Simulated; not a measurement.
**SnS: ³³S NMR of the central transition**

Cell: a Materials Project structure (computed, not necessarily an observed phase) whose atoms were relaxed with r2SCAN, the cell held.

Space group Pnma (No. 62); a = 11.3920, b = 3.9569, c = 4.5328 Å.

```
site  Wyckoff  site symmetry       x       y       z
  Sn       4c            .m.  0.6215  0.2500  0.3668
   S       4c            .m.  0.3479  0.2500  0.0117
```

One atom of each set is listed.

Method: Kohn–Sham DFT, r2SCAN, plane waves and PAW, scalar-relativistic, 500 eV cutoff, Γ-centred 3×8×7 k-points, Fermi–Dirac smearing 0.01 eV.

³³S has I = 3/2 and Q = -69.40 mb (Pyykkö 2018); at 28.2 T its Larmor frequency is ν₀ = 92.3 MHz. Only the quadrupole interaction is simulated: positions count from each site's isotropic chemical shift, and J coupling is left out, as are shift anisotropy and dipolar coupling, which fast spinning averages.

(1) Simulate the second-order pattern (fast magic-angle spinning, Gaussian broadening 1 kHz) of site S (3 Sn at 2.64 Å).

Results:

(1) The calculation gives C_Q = 7.52 MHz and η = 0.01, so ν_Q = 3.76 MHz and the centre of gravity lies at -166 ppm (-15.3 kHz).

| offset (kHz) | height |
| --- | --- |
| -39.89 | 0 |
| -38.71 | 1 |
| -37.53 | 4 |
| -36.35 | 5 |
| -35.18 | 5 |
| -34.00 | 5 |
| -32.82 | 5 |
| -31.64 | 5 |
| -30.46 | 5 |
| -29.28 | 5 |
| -28.10 | 5 |
| -26.93 | 6 |
| -25.75 | 6 |
| -24.57 | 30 |
| -23.39 | 79 |
| -22.21 | 50 |
| -21.03 | 41 |
| -19.85 | 36 |
| -18.68 | 34 |
| -17.50 | 33 |
| -16.32 | 32 |
| -15.14 | 32 |
| -13.96 | 33 |
| -12.78 | 34 |
| -11.60 | 36 |
| -10.42 | 38 |
| -9.25 | 43 |
| -8.07 | 51 |
| -6.89 | 71 |
| -5.71 | 100 |
| -4.53 | 12 |
| -3.35 | 0 |

At S V_zz stands upright on the plane through its three neighbours (within 10°).

Without spin–orbit coupling (the program notes it for Sn) the gradients can shift by some per cent, and by up to a factor of two, as the program warns.

Cost: the run behind this (8 atoms in its input) took 6.8 min of wall time on one thread of Arm Neoverse N1, with a peak memory of 1.2 GiB. Launch command: `dft run input.yaml --threads 1 --pin off --max-ram 3072MiB --backend cpu --events-out ev --progress --plain --runs-dir out`. The host was shared, and the program was a development build.
